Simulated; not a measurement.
**CuF2: equation of state with r2SCAN**

The system is CuF2.

```
Cu F
1.0
    -1.86640    1.86640    5.96693
     1.86640   -1.86640    5.96693
     1.86640    1.86640   -5.96693
Cu F
1 2
Cartesian
  0.0000 0.0000 0.0000
  1.8664 0.0000 0.0000
  0.0000 1.8664 0.0000
```

The cell comes from a database or a generator and needn't be the stable form of this composition.

* Program: an electronic-structure code
* Task: equation of state
* Functional: r2SCAN
* Potentials or basis: all-electron LAPW, scalar-relativistic
* Basis error allowed: 0.002 eV/atom
* k mesh: 10 × 10 × 10
* Occupations: fermi-dirac, width 0.05 eV
* Spin: no spin polarisation

```yaml
Equilibrium_volume: 27.01 Å³/atom
Bulk_modulus_at_fixed_shape_and_positions: 48 GPa
Pressure_derivative_of_the_bulk_modulus: 4.6
```

Energy against volume, from the lowest point:
| volume (Å³/atom) | energy (meV/atom) |
| --- | --- |
| 26.051 | 5.33 |
| 26.605 | 0.82 |
| 27.160 | 0.00 |
| 27.714 | 2.50 |
| 28.268 | 7.93 |
| 28.823 | 15.99 |
| 29.377 | 26.37 |

All runs of the series together: 5.2 min on 2 threads of Arm Neoverse V2, with other jobs on the host.

Caveat: the cell was scaled at fixed shape and fractional positions, which overstates the stiffness of a crystal with free parameters, most of all of layers and chains; the run has no spin polarisation.
